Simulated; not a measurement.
**InP: equation of state with PBE**

The system is InP.

```xyz
4
Lattice="4.1681 0.0000 0.0000 -2.0841 3.6097 0.0000 0.0000 0.0000 6.8400" Properties=species:S:1:pos:R:3 pbc="T T T"
In    0.0000    2.4065    0.0013
In    2.0841    1.2032    3.4213
P     0.0000    2.4065    2.5637
P     2.0841    1.2032    5.9837
```

Measurements of this composition are mostly on another form, of space group No. 216.

| Property | Result |
| --- | --- |
| Program | unnamed code |
| Task | equation of state |
| Functional | PBE |
| Potentials or basis | built-in PAW |
| Cutoff | 420 eV |
| Density cutoff | 1680 eV |
| k mesh | 7 × 7 × 4 |
| Occupations | fermi-dirac, width 0.05 eV |
| Spin | spin-orbit coupling, no magnetisation |

- Equilibrium volume: 26.42 Å³/atom
- Bulk modulus at fixed shape and positions: 60 GPa
- Pressure derivative of the bulk modulus: 4.7

Energy against volume, from the lowest point:
```csv
volume (Å³/atom),energy (meV/atom)
24.184,41.16
24.699,23.33
25.213,10.89
25.728,3.28
26.242,0.00
26.757,0.59
27.272,4.64
```

All runs of the series together: 2.1 min on 2 threads of Arm Neoverse V1 (shared host).

Caveat: the cell was scaled at fixed shape and fractional positions, which overstates the stiffness of a crystal with free parameters, most of all of layers and chains.
